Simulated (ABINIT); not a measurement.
# Cu3N (Pm-3m) in ABINIT: a series of runs

One crystal, Cu3N, is run at these levels: WC, SOGGA, BLYP, PBEsol, LDA, HCTH407; tasks: band structure.

Program: ABINIT 10.8.3 (patched build). These are calculated values, not measurements. Logs are shortened: lines on timing, memory, paths and dates and some standing lists are left out, and cuts for length are marked. The log counts tension as positive stress, the text compression.

## Step 1: Starting point

Symmetry: Pm-3m, No. 221, cubic system. Conventional cell: a = 3.807 Å, b = 3.807 Å, c = 3.807 Å, α = 90.00°, β = 90.00°, γ = 90.00°. Cu (site symmetry 4/mmm) is surrounded by 2 N at 1.90 Å. Around N (site symmetry m-3m) lie 6 Cu at 1.90 Å.

## Step 2: Band structure, WC

Contents of run.abi:

```
# Datasets: ground state, then fixed potential
ndtset 2

# Pseudopotentials
pp_dirpath "./"
pseudos "Cu.GGA_PBE-JTH.xml, N.GGA_PBE-JTH.xml"

# Structure
acell 3.807 3.807 3.807 Angstrom
rprim
     1.0000000000     0.0000000000     0.0000000000
     0.0000000000     1.0000000000     0.0000000000
     0.0000000000     0.0000000000     1.0000000000
ntypat 2
znucl 29 7
natom 4
typat 1 1 1 2
xred
     0.0000000000     0.0000000000     0.5000000000
     0.0000000000     0.5000000000     0.0000000000
     0.5000000000     0.0000000000     0.0000000000
     0.0000000000     0.0000000000     0.0000000000

# Plane-wave basis
ecut 26.0
pawecutdg 48.0

# Exchange and correlation
ixc 23

# Bands and occupations
occopt 3
tsmear 0.00183747

# SCF cycle
nstep 100

# Output
iomode 3
prtwf 0
prteig 0
prtebands 0
enunit 1
prtden1 1
prtvha1 1
prtvclmb1 1
prtpot1 1

# Dataset 1
kptopt1 1
ngkpt1 7 7 7
nshiftk1 1
shiftk1 0.0 0.0 0.0
nband1 38
tolvrs1 1.0e-9

# Dataset 2: bands along G-X-M-G-R-X
iscf2 -2
getden2 1
nband2 44
nbdbuf2 4
tolwfr2 1.0e-11
kptopt2 -5
ndivsm2 5
prteig2 1
kptbounds2
     0.0000000000     0.0000000000     0.0000000000
     0.0000000000     0.5000000000     0.0000000000
     0.5000000000     0.5000000000     0.0000000000
     0.0000000000     0.0000000000     0.0000000000
     0.5000000000     0.5000000000     0.5000000000
     0.0000000000     0.5000000000     0.0000000000
```

Potentials or basis: JTH PAW PBE v2.0.

Started as:

```console
> abinit run.abi > log 2>&1
```

run.abo:

```text
.Version 10.8.3 of ABINIT
 DATASET    1 : space group Pm -3 m (#221); Bravais cP (primitive cubic)
================================================================================
 Values of the parameters that define the memory need for DATASET  1.
     intxc =       0    ionmov =       0      iscf =      17    lmnmax =      18
     lnmax =       6     mgfft =      36  mpssoang =       3    mqgrid =    3001
     natom =       4  nloc_mem =       2    nspden =       1   nspinor =       1
    nsppol =       1      nsym =      48    n1xccc =       1    ntypat =       2
    occopt =       3   xclevel =       2
       mpw =        2369          nfft =       46656          nkpt =          20
 PAW method is used; the additional fine FFT grid is defined by:
   mgfftf=        48    nfftf =    110592
================================================================================
================================================================================

 DATASET    2 : space group Pm -3 m (#221); Bravais cP (primitive cubic)
================================================================================
 Values of the parameters that define the memory need for DATASET  2.
     intxc =       0    ionmov =       0      iscf =      -2    lmnmax =      18
     lnmax =       6     mgfft =      36  mpssoang =       3    mqgrid =    3001
     natom =       4  nloc_mem =       2    nspden =       1   nspinor =       1
    nsppol =       1      nsym =      48    n1xccc =       1    ntypat =       2
    occopt =       3   xclevel =       2
       mpw =        2375          nfft =       46656          nkpt =          34
 PAW method is used; the additional fine FFT grid is defined by:
   mgfftf=        48    nfftf =    110592
================================================================================
================================================================================

--------------------------------------------------------------------------------
------------- Echo of variables that govern the present computation ------------
--------------------------------------------------------------------------------
 -outvars: echo values of preprocessed input variables --------
            acell      7.1941873613E+00  7.1941873613E+00  7.1941873613E+00 Bohr
              amu      6.35460000E+01  1.40067400E+01
             ecut      2.60000000E+01 Hartree
           enunit           1
           getden1          0
           getden2          1
             iscf1         17
             iscf2         -2
              ixc          23
           jdtset        1    2
           kptopt1          1
           kptopt2         -5
         kptrlatt        7    0    0      0    7    0      0    0    7
          kptrlen1     5.03593115E+01
          kptrlen2     3.00000000E+01
            natom           4
            nband1         38
            nband2         44
           nbdbuf1          0
           nbdbuf2          4
           ndtset           2
           ndivsm1          0
           ndivsm2          5
            ngfft          36      36      36
          ngfftdg          48      48      48
             nkpt1         20
             nkpt2         34
            nstep         100
             nsym          48
           ntypat           2
           occopt           3
        pawecutdg      4.80000000E+01 Hartree
         pawxcdev           0
        prtebands           0
           prteig1          0
           prteig2          1
           prtpot1          1
           prtpot2          0
         prtvclmb1          1
         prtvclmb2          0
           prtvha1          1
           prtvha2          0
            prtwf           0
           shiftk1     0.00000000E+00  0.00000000E+00  0.00000000E+00
           shiftk2     5.00000000E-01  5.00000000E-01  5.00000000E-01
          spgroup         221
           tolvrs1     1.00000000E-09
           tolvrs2     0.00000000E+00
[... 288 lines left out ...]
  4.01E-12  9.76E-09  3.07E-07  1.39E-06
 -3.9596E+00 -3.9593E+00 -3.9593E+00 -2.4060E+00 -2.4060E+00 -2.4060E+00
 -2.3949E+00 -2.3949E+00 -2.3949E+00 -2.3947E+00 -2.3947E+00 -2.3947E+00
 -4.4947E-01 -2.4970E-02 -8.2360E-03 -8.2360E-03 -8.2360E-03  2.6920E-02
  2.6920E-02  2.6920E-02  4.2772E-02  4.2772E-02  7.5595E-02  7.5595E-02
[... 485 lines left out ...]
  9.70E-12  8.72E-12  5.96E-12  8.94E-12  6.59E-12  8.19E-12  9.82E-12  5.06E-12
  5.01E-12  3.38E-12  6.99E-12  9.55E-12  4.06E-12  9.32E-12  3.32E-12  2.91E-12
  2.96E-12  2.04E-12  6.31E-12  2.93E-12  2.21E-12  4.58E-12  5.19E-12  5.65E-12
  6.31E-12  2.62E-12  2.65E-12  6.54E-12  9.07E-12  3.57E-12  1.24E-12  2.72E-12
  3.08E-12  3.43E-12  2.83E-12  1.43E-12  6.50E-12  1.72E-12  8.48E-13  5.44E-12
  8.09E-12  2.86E-06  2.64E-04  3.50E-05
 -3.9595E+00 -3.9594E+00 -3.9593E+00 -2.4059E+00 -2.4059E+00 -2.4059E+00
 -2.3949E+00 -2.3948E+00 -2.3948E+00 -2.3948E+00 -2.3948E+00 -2.3947E+00
 -4.3380E-01 -1.0830E-01 -3.4297E-02 -3.4297E-02  2.6739E-02  3.1292E-02
  3.6250E-02  4.9727E-02  4.9727E-02  6.5225E-02  7.5197E-02  7.6328E-02
  7.9611E-02  8.4376E-02  8.4376E-02  9.0559E-02  1.0325E-01  1.1810E-01
  1.1810E-01  2.2760E-01  2.9198E-01  4.1693E-01  4.3364E-01  4.3364E-01
  4.4236E-01  5.0876E-01  5.0876E-01  5.9892E-01  6.6932E-01  7.7967E-01
  8.2273E-01  8.3214E-01

--- !ResultsGS
iteration_state: {dtset: 2, }
comment   : Summary of ground state results
lattice_vectors:
- [  7.1941874,   0.0000000,   0.0000000, ]
- [  0.0000000,   7.1941874,   0.0000000, ]
- [  0.0000000,   0.0000000,   7.1941874, ]
lattice_lengths: [   7.19419,    7.19419,    7.19419, ]
lattice_angles: [ 90.000,  90.000,  90.000, ] # degrees, (23, 13, 12)
lattice_volume:   3.7234475E+02
convergence: {deltae:  0.000E+00, res2:  0.000E+00, residm:  9.988E-12, diffor:  0.000E+00, }
etotal    :  -6.03926127E+02
entropy   :   0.00000000E+00
fermie    :   1.79054053E-01
cartesian_stress_tensor: null
pressure_GPa: null
xred      :
- [  0.0000E+00,   0.0000E+00,   5.0000E-01, Cu]
- [  0.0000E+00,   5.0000E-01,   0.0000E+00, Cu]
- [  5.0000E-01,   0.0000E+00,   0.0000E+00, Cu]
- [  0.0000E+00,   0.0000E+00,   0.0000E+00,  N]
cartesian_forces: null
force_length_stats: {min: null, max: null, mean: null, }
...

 Integrated electronic density in atomic spheres:
 ------------------------------------------------
 Atom  Sphere_radius  Integrated_density
    1        2.00090         17.39440245
    2        2.00090         17.39440245
    3        2.00090         17.39440245
    4        1.20497          2.49931477

================================================================================

 ----iterations are completed or convergence reached----

 Mean square residual over all n,k,spin=   51.371E-13; max=  99.882E-13
 reduced coordinates (array xred) for    4 atoms
       0.000000000000      0.000000000000      0.500000000000
       0.000000000000      0.500000000000      0.000000000000
       0.500000000000      0.000000000000      0.000000000000
       0.000000000000      0.000000000000      0.000000000000

 cartesian coordinates (angstrom) at end:
    1      0.00000000000000     0.00000000000000     1.90350000000000
    2      0.00000000000000     1.90350000000000     0.00000000000000
    3      1.90350000000000     0.00000000000000     0.00000000000000
    4      0.00000000000000     0.00000000000000     0.00000000000000
 length scales=  7.194187361331  7.194187361331  7.194187361331 bohr
              =  3.807000000000  3.807000000000  3.807000000000 angstroms
 Eigenvalues (   eV  ) for nkpt=  34  k points:
 kpt#   1, nband= 44, wtk=  1.00000, kpt=  0.0000  0.0000  0.0000 (reduced coord)
-107.74532 -107.73843 -107.73843  -65.46966  -65.46966  -65.46966  -65.16795  -65.16795
 -65.16795  -65.16421  -65.16421  -65.16421  -12.23062   -0.67946   -0.22411   -0.22411
  -0.22411    0.73253    0.73253    0.73253    1.16389    1.16389    2.05703    2.05703
   2.28977    2.28977    2.28977    2.80914    2.80914    2.80914    2.86461    5.64274
   9.88147    9.88147   11.18882   11.18882   11.18882   16.84094   16.84094   16.84094
  17.19314   20.10245   20.10245   20.10246
 kpt#   2, nband= 44, wtk=  1.00000, kpt=  0.0000  0.1000  0.0000 (reduced coord)
-107.74514 -107.73859 -107.73844  -65.46959  -65.46959  -65.46954  -65.16811  -65.16789
 -65.16789  -65.16434  -65.16434  -65.16423  -12.19337   -0.83702   -0.36738   -0.33592
  -0.33592    0.74305    0.84372    0.84372    1.17155    1.20668    2.05798    2.21522
   2.27883    2.29055    2.29055    2.80919    2.83676    2.83676    2.83947    5.75907
   9.36020    9.94141   11.23738   11.23738   11.77903   16.22894   16.37223   16.37223
  17.48797   20.16214   20.62394   20.62401
 kpt#   3, nband= 44, wtk=  1.00000, kpt=  0.0000  0.2000  0.0000 (reduced coord)
-107.74471 -107.73902 -107.73844  -65.46941  -65.46941  -65.46923  -65.16852  -65.16772
 -65.16772  -65.16469  -65.16469  -65.16428  -12.09278   -1.51788   -0.55385   -0.55385
[... 207 lines left out ...]
 kpt#  33, nband= 44, wtk=  1.00000, kpt=  0.0714  0.5000  0.0714 (reduced coord)
-107.74289 -107.74072 -107.73854  -65.47522  -65.46792  -65.46303  -65.17204  -65.16950
 -65.16697  -65.16534  -65.16422  -65.16182  -11.76503   -2.95703   -1.10073   -1.09111
   0.79588    0.92865    1.02555    1.37035    1.38125    1.78304    2.02142    2.04424
   2.11038    2.31111    2.35726    2.45338    2.73647    3.21254    3.39359    6.42747
   7.84486   10.44333   11.22563   11.84316   13.29749   13.54619   14.32500   16.45759
  18.48627   20.26746   21.12171   22.49146
 kpt#  34, nband= 44, wtk=  1.00000, kpt=  0.0000  0.5000  0.0000 (reduced coord)
-107.74298 -107.74072 -107.73845  -65.46893  -65.46893  -65.46842  -65.16960  -65.16678
 -65.16678  -65.16608  -65.16608  -65.16441  -11.80426   -2.94697   -0.93328   -0.93328
   0.72761    0.85149    0.98643    1.35315    1.35315    1.77486    2.04620    2.07698
   2.16632    2.29599    2.29599    2.46423    2.80960    3.21357    3.21357    6.19322
   7.94525   11.34512   11.79984   11.79984   12.03713   13.84408   13.84408   16.29745
  18.21320   21.21580   22.38765   22.64375

== END DATASET(S) ==============================================================
================================================================================

 -outvars: echo values of variables after computation  --------
            acell      7.1941873613E+00  7.1941873613E+00  7.1941873613E+00 Bohr
           etotal1    -6.0392612728E+02
            fcart1    -0.0000000000E+00 -0.0000000000E+00 -0.0000000000E+00
                      -0.0000000000E+00 -0.0000000000E+00 -0.0000000000E+00
                      -0.0000000000E+00 -0.0000000000E+00 -0.0000000000E+00
                      -0.0000000000E+00 -0.0000000000E+00 -0.0000000000E+00
           strten1     1.0938664242E-04  1.0938664242E-04  1.0938664242E-04
                       0.0000000000E+00  0.0000000000E+00  0.0000000000E+00
           xangst      0.0000000000E+00  0.0000000000E+00  1.9035000000E+00
                       0.0000000000E+00  1.9035000000E+00  0.0000000000E+00
                       1.9035000000E+00  0.0000000000E+00  0.0000000000E+00
                       0.0000000000E+00  0.0000000000E+00  0.0000000000E+00
             xred      0.0000000000E+00  0.0000000000E+00  5.0000000000E-01
                       0.0000000000E+00  5.0000000000E-01  0.0000000000E+00
                       5.0000000000E-01  0.0000000000E+00  0.0000000000E+00
                       0.0000000000E+00  0.0000000000E+00  0.0000000000E+00
 Calculation completed.
```

It took 1.8 min on 1 thread of Intel Xeon 6975P-C (Granite Rapids), shared host; peak memory 0.17 GiB.

What came out:

```yaml
Free_energy: -16433.6671 eV
Pressure: -3.2 GPa
Band_gap_along_the_path: 0.14 eV, indirect (least direct gap 0.74 eV)
Valence_electrons_inside_the_program's_atomic_spheres: Cu 17.39; N 2.50
```

Levels at the corners of the path, in eV from the valence-band top:
```csv
point,band 27,band 28,band 29,band 30,band 31,band 32,band 33,band 34,band 35,band 36
Γ,-2.34,-1.82,-1.82,-1.82,-1.77,1.01,5.25,5.25,6.56,6.56
X,-2.34,-2.17,-1.82,-1.42,-1.42,1.56,3.31,6.71,7.17,7.17
M,-2.42,-2.13,-1.07,-1.07,-0.69,0.14,3.52,4.82,4.82,8.15
Γ,-2.34,-1.82,-1.82,-1.82,-1.77,1.01,5.25,5.25,6.56,6.56
R,-1.86,-1.86,0.00,0.00,0.00,0.74,0.74,0.74,6.07,7.99
X,-2.34,-2.17,-1.82,-1.42,-1.42,1.56,3.31,6.71,7.17,7.17
```

Caveat: the PAW data sets were made with another functional, which shifts forces and pressure a little.

[end of part 1 of 2]
